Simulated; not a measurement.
## La₂NiO₄

Level of theory: DFT, PBE, scalar-relativistic, collinear spin; plane waves to 420 eV with PAW datasets, 10×10×10 k-mesh, Gaussian smearing of 0.05 eV; PAW files: the program's generated set soft_2.

```cif
data_structure
_symmetry_space_group_name_H-M 'I4/mmm'
_symmetry_Int_Tables_number 139
_cell_length_a 3.8513
_cell_length_b 3.8513
_cell_length_c 12.7873
_cell_angle_alpha 90.000
_cell_angle_beta 90.000
_cell_angle_gamma 90.000
_cell_volume 189.67
loop_
_atom_site_label
_atom_site_type_symbol
_atom_site_symmetry_multiplicity
_atom_site_Wyckoff_symbol
_atom_site_fract_x
_atom_site_fract_y
_atom_site_fract_z
_atom_site_occupancy
La1 La 4 e 0.00000 0.00000 0.36323 1
Ni1 Ni 2 a 0.00000 0.00000 0.00000 1
O1 O 4 c 0.00000 0.50000 0.00000 1
O2 O 4 e 0.00000 0.00000 0.18034 1
```

The chain of runs began from a cell as deposited in COD, expanded in volume.

Magnetic state: ferromagnetic, site spin moments Ni 0.96; O 0.07 μB.

Problem. Which orbitals carry the states at the Fermi level, and how many states are there?

Solution. Within 0.1 eV of it: Ni 3d 75 %, O 2p 17 % (shares among the projected shells). The density of states at the Fermi level is about 2 states/eV per cell, averaged over 0.3 eV.

Density of states (tetrahedra, averaged over 0.3 eV; states/eV per cell of 7 atoms; energy in eV from the Fermi level; projections on Löwdin-orthogonalised atomic orbitals, summed over sites):

```csv
E,total,O 2p,La 4f down,La 4f up,Ni 3d down,Ni 3d up
-6.70,1.3,0.9,0.0,0.0,0.1,0.1
-6.40,1.5,0.9,0.0,0.0,0.0,0.3
-6.10,3.4,2.3,0.0,0.0,0.1,0.5
-5.80,6.4,4.3,0.0,0.0,0.6,0.3
-5.50,4.4,3.0,0.0,0.0,0.3,0.3
-5.20,3.4,2.3,0.0,0.0,0.2,0.3
-4.90,6.5,4.4,0.0,0.0,0.3,0.6
-4.60,5.9,3.8,0.0,0.0,0.2,0.8
-4.30,9.3,6.6,0.1,0.1,0.3,0.4
-4.00,9.8,7.3,0.1,0.1,0.4,0.2
-3.70,6.1,4.9,0.1,0.1,0.2,0.1
-3.40,6.9,5.8,0.1,0.1,0.1,0.2
-3.10,8.5,7.4,0.2,0.1,0.1,0.2
-2.80,2.5,2.1,0.0,0.0,0.1,0.1
-2.50,0.5,0.3,0.0,0.0,0.0,0.2
-2.20,2.2,0.3,0.0,0.0,0.0,1.8
-1.90,3.3,0.5,0.0,0.0,0.5,2.1
-1.60,6.0,1.1,0.0,0.0,2.0,2.6
-1.30,6.0,1.3,0.0,0.0,1.5,2.8
-1.00,4.1,0.9,0.0,0.0,2.3,0.6
-0.70,2.4,0.5,0.0,0.0,1.6,0.2
-0.40,0.8,0.2,0.0,0.0,0.2,0.3
-0.10,1.9,0.3,0.0,0.0,1.2,0.3
0.20,2.1,0.4,0.0,0.0,1.3,0.2
0.50,1.3,0.3,0.0,0.0,0.6,0.1
0.80,1.2,0.3,0.1,0.1,0.4,0.1
1.10,1.4,0.3,0.2,0.1,0.4,0.1
1.40,1.3,0.2,0.2,0.2,0.2,0.1
1.70,3.7,0.2,1.2,1.2,0.2,0.0
2.00,10.1,0.3,4.0,4.3,0.1,0.0
2.30,32.3,0.6,14.9,15.1,0.2,0.1
2.60,43.9,1.0,20.7,21.0,0.2,0.0
2.90,3.9,0.2,1.9,1.3,0.0,0.0
3.20,2.8,0.2,0.4,0.4,0.0,0.0
3.50,6.2,0.6,0.6,0.6,0.0,0.0
3.80,5.7,0.5,0.5,0.5,0.0,0.0
4.10,4.4,0.4,0.2,0.2,0.0,0.0
```

These numbers lack spin–orbit coupling. The run wasn't fully tested for a lower electronic state. Site moments are of spin, integrated over atomic spheres. Compounds of this kind are often insulators, Mott or charge-transfer ones with an open 3d shell, so the metal found may come from the functional, which lacks a U or exact exchange, or from the structure. No antiparallel order was tried.

The run behind this (7 atoms in its input, 2 SCF iterations) took 27 s of wall time on 4 threads of AMD EPYC 9R45 (Zen 5), with a peak memory of 1.9 GiB. Launch command: `dft run input.yaml --threads 4 --pin off --max-ram 8192MiB --backend cpu --events-out ev --progress --plain --runs-dir out`. The host was shared with other jobs. The program was a development build.
